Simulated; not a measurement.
YP, one cell by several methods

```
Y P
1.0
     0.00000    2.83100    2.83100
     2.83100    0.00000    2.83100
     2.83100    2.83100    0.00000
Y P
1 1
Direct
  0.50000 0.50000 0.50000
  0.00000 0.00000 0.00000
```

Atoms are numbered in the order listed.

The cell is COD entry 1537922, as deposited and not checked against the literature; nothing was relaxed.

Levels of theory: DFT, PBEsol, PAW with the program's default frozen-core files, scalar-relativistic; DFT, PBEsol, all-electron LAPW, scalar-relativistic.

For PAW: a Γ-centred 10×10×10 k mesh, Fermi–Dirac smearing of 0.05 eV, cutoff 420 eV, no spin polarisation; the PAW files were made with PBE, and the program remakes their frozen cores for this functional. LAPW targets a basis error of 1 meV/atom. The runs share mesh, smearing and spin set-up. Plane-wave (PAW) pressures include the program's estimate of the Pulay term.

Stress and pressure are positive in compression.

Levels count from the Fermi level.

```
                      quantity     PAW    LAPW
                pressure (GPa)   -2.67   -2.67
highest filled level at W (eV)  -2.249  -2.249
  lowest empty level at W (eV)   2.923   2.924
highest filled level at X (eV)  -0.487  -0.487
  lowest empty level at X (eV)   3.351   3.352
highest filled level at U (eV)  -1.387  -1.387
  lowest empty level at U (eV)   1.422   1.422
```

PAW's pressure differs from the LAPW value by about 0.01 GPa or less.

Cost: of two timed runs behind this (inputs of 2 atoms), the shorter needed 3.7 s of wall time and the longer 9.2 s, on one thread of Arm Neoverse V1. Launch command: `dft run input.yaml --threads 1 --pin off --max-ram 2048MiB --backend cpu --events-out ev --progress --plain --runs-dir out`. The hosts were shared, so the times are rough. The program was a development build.
